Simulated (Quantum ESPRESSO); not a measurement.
Crystal: Nb3Si.

```xyz
4
Lattice="4.2200 0.0000 0.0000 0.0000 4.2200 0.0000 0.0000 0.0000 4.2200" Properties=species:S:1:pos:R:3 pbc="T T T"
Nb    2.1100    2.1100    0.0000
Nb    2.1100    0.0000    2.1100
Nb    0.0000    2.1100    2.1100
Si    0.0000    0.0000    0.0000
```

* Program: Quantum ESPRESSO 7.5
* Task: single point
* Functional: PBE
* Potentials or basis: SSSP 1.3 efficiency PBE
* Cutoff: 748 eV
* Density cutoff: 5987 eV
* k mesh: 6 × 6 × 6
* Occupations: fermi-dirac, width 0.05 eV
* Spin: no spin polarisation

On this cell: pressure -15.5 GPa; largest force zero by symmetry; band gap on the k mesh none (metal or under the smearing width).

The same run follows on a disturbed copy (atoms moved at random, drawn with an rms of 0.05 Å):

```xyz
4
Lattice="4.2200 0.0000 0.0000 0.0000 4.2200 0.0000 0.0000 0.0000 4.2200" Properties=species:S:1:pos:R:3 pbc="T T T"
Nb    2.1229    2.1150    0.0400
Nb    2.1568    0.0370    2.1183
Nb    0.0270    2.1439    2.1337
Si   -0.0207   -0.0206    0.0354
```

Task: What does the disturbed cell give?

Result: The energy (extrapolated to zero smearing) moves by +4.7 meV/atom; pressure -15.4 GPa; largest force 0.372 eV/Å; band gap on the k mesh none (metal or under the smearing width).

Forces on the atoms (eV/Å):
```
Nb   0.071  0.138 -0.179
Nb  -0.261 -0.177  0.197
Nb  -0.021 -0.146  0.045
Si   0.211  0.184 -0.063
```

Stress tensor (GPa, compression positive):
```
-15.39   0.02  -0.05
  0.02 -15.38  -0.02
 -0.05  -0.02 -15.30
```

Caveats: so large a pressure means that the cell lies far from this level's equilibrium, or that cutoff or potentials fall short (some runs).

Of two timed runs behind this (PBE single point; inputs of 4 atoms), the shorter took 75 s of wall time and the longer 5.2 min, on one thread of Arm Neoverse V1. Launch command of the longer: `OMP_NUM_THREADS=1 pw.x -in pw.in > pw.out`. The hosts were shared, so the times are rough.
